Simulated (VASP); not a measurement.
The system is Mg3Sb2.

```
CELL_PARAMETERS angstrom
4.58200 0.00000 0.00000
-2.29100 3.96813 0.00000
0.00000 0.00000 7.24400
ATOMIC_POSITIONS crystal
Sb 0.66667 0.33333 0.76500
Sb 0.33333 0.66667 0.23500
Mg 0.00000 0.00000 0.00000
Mg 0.66667 0.33333 0.37000
Mg 0.33333 0.66667 0.63000
```

- Program: VASP 6.6.1
- Task: relaxation of cell and atoms
- Functional: BLYP
- Dispersion: D3(BJ)
- Potentials or basis: VASP PAW PBE potentials, release 64 (Sb, Mg)
- Cutoff: 600 eV
- k mesh: 7 × 7 × 4
- Occupations: fermi-dirac, width 0.05 eV
- Spin: no spin polarisation

At the start: pressure -2.5 GPa; volume 26.34 Å³/atom.

Q: How do energy, volume and symmetry change on relaxing?

A: Over 10 steps the energy falls by 20.0 meV/atom and the volume is 24.67 Å³/atom (-6.3 %); space group P-3m1 (No. 164, to 0.05 Å).

The path:
```
step  energy change (eV)  largest force (eV/Å)  pressure (GPa)  volume (Å³)
   1              0.0000                0.3843           -2.46       131.71
   2             -0.0791                0.3985            0.09       124.14
   3             -0.0796                0.3994            0.33       123.52
   4             -0.0931                0.2160            0.15       123.56
   5             -0.0983                0.0569           -0.02       123.60
   6             -0.0997                0.0254           -0.03       123.55
   7             -0.0998                0.0148           -0.04       123.53
   8             -0.0998                0.0117            0.01       123.40
   9             -0.0998                0.0100            0.04       123.33
  10             -0.0999                0.0061            0.02       123.37
```

Final structure:
```xyz
5
Lattice="4.4732 0.0000 0.0000 -2.2366 3.8739 0.0000 0.0000 0.0000 7.1196" Properties=species:S:1:pos:R:3 pbc="T T T"
Sb    2.2366    1.2913    5.5178
Sb    0.0000    2.5826    1.6018
Mg    2.2366    3.8739    0.0000
Mg    2.2366    1.2913    2.6280
Mg    0.0000    2.5826    4.4916
```

Caveat: the PAW data sets were made with another functional, which shifts forces and pressure a little.

Time and hardware: the BLYP+D3(BJ) cell relaxation behind this (5 atoms in its input) needed 5.7 min of wall time on one MPI rank of Intel Xeon 6975P-C (Granite Rapids). The command was `mpirun -np 1 vasp_std > vasp.out`. The host was shared, so the time is rough.
